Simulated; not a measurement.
**Equilibrium volume of LuAs by functional**

```xyz
2
Lattice="0.0000 2.8382 2.8382 2.8382 0.0000 2.8382 2.8382 2.8382 0.0000" Properties=species:S:1:pos:R:3 pbc="T T T"
Lu    2.8382    2.8382    2.8382
As    0.0000    0.0000    0.0000
```

The cell is the one relaxed in the Materials Project (mp-2017), not relaxed further here; entries there can be hypothetical.

No spin–orbit coupling, which matters for the heavy atoms here.

All-electron LAPW, scalar-relativistic.

Settings: a Γ-centred 10×10×10 k mesh, Fermi–Dirac smearing of 0.08 eV, basis error target 0.5 meV/atom, no spin polarisation.

With r²SCAN, a Birch–Murnaghan fit over five volumes gives V0 = 22.86 Å³/atom, B0 = 85.8 GPa and B0′ = 3.80. At the listed cell (22.86 Å³/atom) the functionals give these pressures:

```
functional  P (GPa)
    r²SCAN    -0.03
       LDA    -5.56
    PBEsol    -2.82
       PBE     0.87
```

(1) Taking the stiffness at this cell, B = B0 + B0′P = 85.7 GPa, to hold for all functionals, estimate each one's zero-pressure volume for this shape.

(2) A second LDA run at V/V(cell) = 0.96 gives -2.49 GPa. Use both LDA points to improve its estimate.

## Answers

(1) Murnaghan's form from the cell, V0 = V (1 − B0′P/B)^(−1/B0′), gives LDA 21.57, PBEsol 22.16, PBE 23.10 Å³/atom, against 22.86 for r²SCAN; in length, LDA -1.9 %, PBEsol -1.0 %, PBE +0.4 % from r²SCAN. Each functional's own stiffness differs, by 20 to 30 % at times, and the shifts of volume are uncertain by as much.

(2) The mean modulus over that step is −ΔP/Δln V = 75 GPa. A Murnaghan curve with the same B0′ through both points has B0 = 91 GPa and V0 = 21.32 Å³/atom, which replaces the first estimate of 21.57.

Timing: 9 timed runs behind this (inputs of 2 atoms) took 21 to 41 s of wall time each (median 25 s), on one thread of Arm Neoverse V2 (where recorded). Launch command of the longest: `dft run input.yaml --threads 1 --pin off --max-ram 2048MiB --backend cpu --events-out ev --progress --plain --runs-dir out`. Some hosts were shared, so the times are rough. The program was a development build.
